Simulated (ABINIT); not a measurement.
# CdO (P6_3mc) in ABINIT: reference runs

How does CdO come out in PBE? The cell is run as given and disturbed.

Program: ABINIT 10.8.3 (patched build). These are calculated values, not measurements. Logs are shortened: lines on timing, memory, paths and dates and some standing lists are left out, and cuts for length are marked. The log counts tension as positive stress, the text compression.

## (1) The crystal as given

The structure is hexagonal, space group P6_3mc (No. 186). The conventional cell has a = 3.644 Å, b = 3.644 Å, c = 5.728 Å, α = 90.00°, β = 90.00°, γ = 120.00°. Around Cd (site symmetry 3m) lie 4 O at 2.20 to 2.22 Å. O (site symmetry 3m) has 4 Cd at 2.20 to 2.22 Å as nearest neighbours.

Measurements of this composition are mostly on another form, of space group No. 225.

## (2) Single point, PBE

Contents of run.abi:

```
# Pseudopotentials
pp_dirpath "./"
pseudos "Cd.GGA_PBE-JTH.xml, O.GGA_PBE-JTH.xml"

# Structure
acell 3*1.0
rprim
     6.8859628442     0.0000000000     0.0000000000
    -3.4429814222     5.9634187527     0.0000000000
     0.0000000000     0.0000000000    10.8252849744
ntypat 2
znucl 48 8
natom 4
typat 1 1 2 2
xred
     0.3333333333     0.6666666667     0.9986615200
     0.6666666667     0.3333333333     0.4986615200
     0.3333333333     0.6666666667     0.3862384800
     0.6666666667     0.3333333333     0.8862384800

# Plane-wave basis
ecut 23.0
pawecutdg 45.0
pawxcdev 0

# k points
kptopt 1
ngkpt 8 8 5
nshiftk 1
shiftk 0.0 0.0 0.0

# Exchange and correlation
ixc 11

# Bands and occupations
nband 22
occopt 3
tsmear 0.05 eV

# SCF cycle
nstep 100
tolvrs 1.0e-9

# Output
iomode 3
prtwf 0
prtden 0
prteig 0
prtebands 0
```

Potentials or basis: JTH PAW PBE v2.0.

Started as:

```sh
mpirun --bind-to none -np 4 abinit run.abi > log 2>&1
```

run.abo:

```text
.Version 10.8.3 of ABINIT
 Symmetries : space group P6_3 m c (#186); Bravais hP (primitive hexag.)
================================================================================
 Values of the parameters that define the memory need of the present run
     intxc =       0    ionmov =       0      iscf =      17    lmnmax =      18
     lnmax =       6     mgfft =      48  mpssoang =       3    mqgrid =    3269
     natom =       4  nloc_mem =       2    nspden =       1   nspinor =       1
    nsppol =       1      nsym =      12    n1xccc =       1    ntypat =       2
    occopt =       3   xclevel =       2
       mpw =        2370          nfft =       43200          nkpt =          30
Pmy_natom=         1
 PAW method is used; the additional fine FFT grid is defined by:
   mgfftf=        72    nfftf =    145800
================================================================================
================================================================================

--------------------------------------------------------------------------------
------------- Echo of variables that govern the present computation ------------
--------------------------------------------------------------------------------
 -outvars: echo values of preprocessed input variables --------
            acell      1.0000000000E+00  1.0000000000E+00  1.0000000000E+00 Bohr
              amu      1.12411000E+02  1.59994000E+01
             ecut      2.30000000E+01 Hartree
              ixc          11
         kptrlatt        8    0    0      0    8    0      0    0    5
          kptrlen      5.41264249E+01
            natom           4
            nband          22
            ngfft          30      30      48
          ngfftdg          45      45      72
             nkpt          30
            nstep         100
             nsym          12
           ntypat           2
           occopt           3
        pawecutdg      4.50000000E+01 Hartree
         pawxcdev           0
           prtden           0
        prtebands           0
           prteig           0
            prtwf           0
            rprim      6.8859628442E+00  0.0000000000E+00  0.0000000000E+00
                      -3.4429814222E+00  5.9634187527E+00  0.0000000000E+00
                       0.0000000000E+00  0.0000000000E+00  1.0825284974E+01
          spgroup         186
           tolvrs      1.00000000E-09
           tsmear      1.83746611E-03 Hartree
            typat      1  1  2  2
           useylm           1
           xangst     -3.5278798933E-11  2.1038035339E+00  5.7208266313E+00
                       1.8219473049E+00  1.0519017670E+00  2.8565795783E+00
                      -3.5278798933E-11  2.1038035339E+00  2.2125648562E+00
                       1.8219473049E+00  1.0519017670E+00  5.0768119093E+00
            xcart     -6.6667268035E-11  3.9756125018E+00  1.0810795547E+01
                       3.4429814221E+00  1.9878062509E+00  5.3981530598E+00
                      -6.6667268035E-11  3.9756125018E+00  4.1811416141E+00
                       3.4429814221E+00  1.9878062509E+00  9.5937841013E+00
             xred      3.3333333333E-01  6.6666666667E-01  9.9866152000E-01
                       6.6666666667E-01  3.3333333333E-01  4.9866152000E-01
                       3.3333333333E-01  6.6666666667E-01  3.8623848000E-01
                       6.6666666667E-01  3.3333333333E-01  8.8623848000E-01
            znucl       48.00000    8.00000

================================================================================

 chkinp: Checking input parameters for consistency.

================================================================================
== DATASET  1 ==================================================================

--- !DatasetInfo
iteration_state: {dtset: 1, }
dimensions: {natom: 4, nkpt: 30, mband: 22, nsppol: 1, nspinor: 1, nspden: 1, mpw: 2370, }
cutoff_energies: {ecut:  23.0, pawecutdg:  45.0, }
electrons: {nelect:   3.60000000E+01, charge:   0.00000000E+00, occopt:   3.00000000E+00, tsmear:   1.83746611E-03, }
meta: {optdriver: 0, ionmov: 0, optcell: 0, iscf: 17, paral_kgb: 0, }
...

 Exchange-correlation functional for the present dataset will be:
  GGA: Perdew-Burke-Ernzerhof functional - ixc=11
  J.P.Perdew, K.Burke, M.Ernzerhof, PRL 77, 3865 (1996)

 Real(R)+Recip(G) space primitive vectors, cartesian coordinates (Bohr,Bohr^-1):
 R(1)=  6.8859628  0.0000000  0.0000000  G(1)=  0.1452230  0.0838445  0.0000000
 R(2)= -3.4429814  5.9634188  0.0000000  G(2)=  0.0000000  0.1676890  0.0000000
 R(3)=  0.0000000  0.0000000 10.8252850  G(3)=  0.0000000  0.0000000  0.0923763
 Unit cell volume ucvol=  4.4452820E+02 bohr^3
 Angles (23,13,12)=  9.00000000E+01  9.00000000E+01  1.20000000E+02 degrees

 Coarse grid specifications (used for wave-functions):

 getcut: wavevector=  0.0000  0.0000  0.0000  ngfft=  30  30  48
         ecut(hartree)=     23.000   => boxcut(ratio)=   2.01952

 Fine grid specifications (used for densities):

 getcut: wavevector=  0.0000  0.0000  0.0000  ngfft=  45  45  72
         ecut(hartree)=     45.000   => boxcut(ratio)=   2.11600

--- Pseudopotential description ------------------------------------------------
- pspini: atom type   1  psp file is ./Cd.GGA_PBE-JTH.xml
 Pseudopotential format is: paw10
 basis_size (lnmax)=  6 (lmn_size= 18), orbitals=   0   0   1   1   2   2
 Spheres core radius: rc_sph= 2.50233826
 Shapefunction is BESSEL type: shapef(r,l)=aa(1,l)*jl(q(1,l)*r)+aa(2,l)*jl(q(2,l)*r)
 Radius for shape functions =  2.31074885
 Compensation charge density is not taken into account in XC energy/potential
[... 43 lines left out ...]

 Cartesian components of stress tensor (hartree/bohr^3)
  sigma(1 1)= -8.05708909E-05  sigma(3 2)=  0.00000000E+00
  sigma(2 2)= -8.05708913E-05  sigma(3 1)=  0.00000000E+00
  sigma(3 3)= -7.96191383E-05  sigma(2 1)=  1.84550394E-13

--- !ResultsGS
iteration_state: {dtset: 1, }
comment   : Summary of ground state results
lattice_vectors:
- [  6.8859628,   0.0000000,   0.0000000, ]
- [ -3.4429814,   5.9634188,   0.0000000, ]
- [  0.0000000,   0.0000000,  10.8252850, ]
lattice_lengths: [   6.88596,    6.88596,   10.82528, ]
lattice_angles: [ 90.000,  90.000, 120.000, ] # degrees, (23, 13, 12)
lattice_volume:   4.4452820E+02
convergence: {deltae: -3.516E-10, res2:  2.045E-10, residm:  1.712E-06, diffor: null, }
etotal    :  -1.27396524E+02
entropy   :   0.00000000E+00
fermie    :   1.30921424E-01
cartesian_stress_tensor: # hartree/bohr^3
- [ -8.05708909E-05,   1.84550394E-13,   0.00000000E+00, ]
- [  1.84550394E-13,  -8.05708913E-05,   0.00000000E+00, ]
- [  0.00000000E+00,   0.00000000E+00,  -7.96191383E-05, ]
pressure_GPa:   2.3611E+00
xred      :
- [  3.3333E-01,   6.6667E-01,   9.9866E-01, Cd]
- [  6.6667E-01,   3.3333E-01,   4.9866E-01, Cd]
- [  3.3333E-01,   6.6667E-01,   3.8624E-01,  O]
- [  6.6667E-01,   3.3333E-01,   8.8624E-01,  O]
cartesian_forces: # hartree/bohr
- [ -1.95516973E-28,  -4.28950753E-28,  -2.17919688E-04, ]
- [ -1.95516973E-28,  -4.28950753E-28,  -2.17919688E-04, ]
- [ -3.91033946E-29,   5.64408885E-28,   2.17919688E-04, ]
- [  4.30137341E-28,   2.93492620E-28,   2.17919688E-04, ]
force_length_stats: {min:   2.17919688E-04, max:   2.17919688E-04, mean:   2.17919688E-04, }
...

 Integrated electronic density in atomic spheres:
 ------------------------------------------------
 Atom  Sphere_radius  Integrated_density
    1        2.50234         10.46158818
    2        2.50234         10.46158818
    3        1.41465          4.48463405
    4        1.41465          4.48463405

================================================================================

 ----iterations are completed or convergence reached----

 Mean square residual over all n,k,spin=   52.380E-10; max=  17.120E-07
 reduced coordinates (array xred) for    4 atoms
       0.333333333333      0.666666666667      0.998661520000
       0.666666666667      0.333333333333      0.498661520000
       0.333333333333      0.666666666667      0.386238480000
       0.666666666667      0.333333333333      0.886238480000
 rms dE/dt=  1.3980E-03; max dE/dt=  1.8128E-03; dE/dt below (all hartree)
    1       0.000000000000      0.000000000000      0.001812781948
    2       0.000000000000      0.000000000000      0.001812781948
    3      -0.000000000000     -0.000000000000     -0.002905303491
    4      -0.000000000000     -0.000000000000     -0.002905303491

 cartesian coordinates (angstrom) at end:
    1     -0.00000000003528     2.10380353390638     5.72082663130574
    2      1.82194730488405     1.05190176695319     2.85657957825731
    3     -0.00000000003528     2.10380353390638     2.21256485622781
    4      1.82194730488405     1.05190176695319     5.07681190927625

 cartesian forces (hartree/bohr) at end:
    1     -0.00000000000000    -0.00000000000000    -0.00021791968756
    2     -0.00000000000000    -0.00000000000000    -0.00021791968756
    3     -0.00000000000000     0.00000000000000     0.00021791968756
    4      0.00000000000000     0.00000000000000     0.00021791968756
 frms,max,avg= 1.2581599E-04 2.1791969E-04   0.000E+00  0.000E+00  5.046E-05 h/b

 cartesian forces (eV/Angstrom) at end:
    1     -0.00000000000000    -0.00000000000000    -0.01120588088557
    2     -0.00000000000000    -0.00000000000000    -0.01120588088557
    3     -0.00000000000000     0.00000000000000     0.01120588088557
    4      0.00000000000000     0.00000000000000     0.01120588088557
 frms,max,avg= 6.4697183E-03 1.1205881E-02   0.000E+00  0.000E+00  2.595E-03 e/A
 length scales=  1.000000000000  1.000000000000  1.000000000000 bohr
              =  0.529177210544  0.529177210544  0.529177210544 angstroms
 Fermi (or HOMO) energy (hartree) =   0.13092   Average Vxc (hartree)=  -0.35384
 Eigenvalues (hartree) for nkpt=  30  k points:
 kpt#   1, nband= 22, wtk=  0.00313, kpt=  0.0000  0.0000  0.0000 (reduced coord)
  -0.49087   -0.48009   -0.12820   -0.12820   -0.12505   -0.12238   -0.12238   -0.10087
  -0.10087   -0.09165   -0.09165   -0.08560   -0.01631    0.10469    0.10469    0.11975
   0.12478    0.12816    0.12816    0.27567    0.37315    0.55692
      occupation numbers for kpt#   1
   2.00000    2.00000    2.00000    2.00000    2.00000    2.00000    2.00000    2.00000
   2.00000    2.00000    2.00000    2.00000    2.00000    2.00000    2.00000    1.99543
   1.93164    1.63533    1.63533    0.00000    0.00000    0.00000
 prteigrs : prtvol=0 or 1, do not print more k-points.

--- !EnergyTerms
iteration_state     : {dtset: 1, }
comment             : Components of total free energy in Hartree
kinetic             :  4.08870751741950E+01
hartree             :  3.04093847693151E+01
xc                  : -1.22725814683381E+01
Ewald energy        : -9.76932184134867E+01
psp_core            :  4.92805694830502E+00
local_psp           : -9.78495628253800E+01
PAW spherical_terms :  4.19437105893443E+00
internal            : -1.27396474756455E+02
'-kT*entropy'       : -4.53286762529510E-05
total_energy        : -1.27396520085131E+02
total_energy_eV     : -3.46663591443039E+03
...

--- !EnergyTermsDC
iteration_state     : {dtset: 1, }
comment             : '"Double-counting" decomposition of free energy'
band_energy         : -3.26858911329617E+00
Ewald energy        : -9.76932184134867E+01
psp_core            :  4.92805694830502E+00
xc_dc               : -2.72820860681119E+01
PAW spherical_terms : -4.08064235528793E+00
internal            : -1.27396479001878E+02
'-kT*entropy'       : -4.53286762529510E-05
total_energy_dc     : -1.27396524330554E+02
total_energy_dc_eV  : -3.46663602995422E+03
...

--- !EnergyTermsWithPAWCore
iteration_state     : {dtset: 1, }
comment             : 'Components of total free energy, including PAW core contributions'
Total energy        : -1.13398735247618E+04
Total energy DC     : -1.13398735290072E+04
Total energy (eV)   : -3.08573678462866E+05
Total energy DC (eV): -3.08573678578390E+05
...

 Cartesian components of stress tensor (hartree/bohr^3)
  sigma(1 1)= -8.05708909E-05  sigma(3 2)=  0.00000000E+00
  sigma(2 2)= -8.05708913E-05  sigma(3 1)=  0.00000000E+00
  sigma(3 3)= -7.96191383E-05  sigma(2 1)=  1.84550394E-13

-Cartesian components of stress tensor (GPa)         [Pressure=  2.3611E+00 GPa]
- sigma(1 1)= -2.37047745E+00  sigma(3 2)=  0.00000000E+00
- sigma(2 2)= -2.37047746E+00  sigma(3 1)=  0.00000000E+00
- sigma(3 3)= -2.34247592E+00  sigma(2 1)=  5.42966006E-09

== END DATASET(S) ==============================================================
================================================================================

 -outvars: echo values of variables after computation  --------
            acell      1.0000000000E+00  1.0000000000E+00  1.0000000000E+00 Bohr
           etotal     -1.2739652433E+02
            fcart     -1.9551697301E-28 -4.2895075260E-28 -2.1791968756E-04
                      -1.9551697301E-28 -4.2895075260E-28 -2.1791968756E-04
                      -3.9103394603E-29  5.6440888499E-28  2.1791968756E-04
                       4.3013734063E-28  2.9349262020E-28  2.1791968756E-04
            rprim      6.8859628442E+00  0.0000000000E+00  0.0000000000E+00
                      -3.4429814222E+00  5.9634187527E+00  0.0000000000E+00
                       0.0000000000E+00  0.0000000000E+00  1.0825284974E+01
           strten     -8.0570890886E-05 -8.0570891281E-05 -7.9619138307E-05
                       0.0000000000E+00  0.0000000000E+00  1.8455039425E-13
           xangst     -3.5278798933E-11  2.1038035339E+00  5.7208266313E+00
                       1.8219473049E+00  1.0519017670E+00  2.8565795783E+00
                      -3.5278798933E-11  2.1038035339E+00  2.2125648562E+00
                       1.8219473049E+00  1.0519017670E+00  5.0768119093E+00
             xred      3.3333333333E-01  6.6666666667E-01  9.9866152000E-01
                       6.6666666667E-01  3.3333333333E-01  4.9866152000E-01
                       3.3333333333E-01  6.6666666667E-01  3.8623848000E-01
                       6.6666666667E-01  3.3333333333E-01  8.8623848000E-01
 Calculation completed.
```

Run time: 28 s. Hardware: 4 MPI ranks of Arm Neoverse V1, shared host; peak memory 0.48 GiB.

Results:

* Free energy: -3466.6360 eV
* Pressure: 2.4 GPa
* Largest force: 0.011 eV/Å
* Band gap on the k mesh: none (metal or under the smearing width)
* Valence electrons inside the program's atomic spheres: Cd 10.46; O 4.48

Forces in eV/Å, atoms in the order of the input:
```
Cd   0.000  0.000 -0.011
Cd   0.000  0.000 -0.011
O    0.000  0.000  0.011
O    0.000  0.000  0.011
```

[end of part 1 of 2]
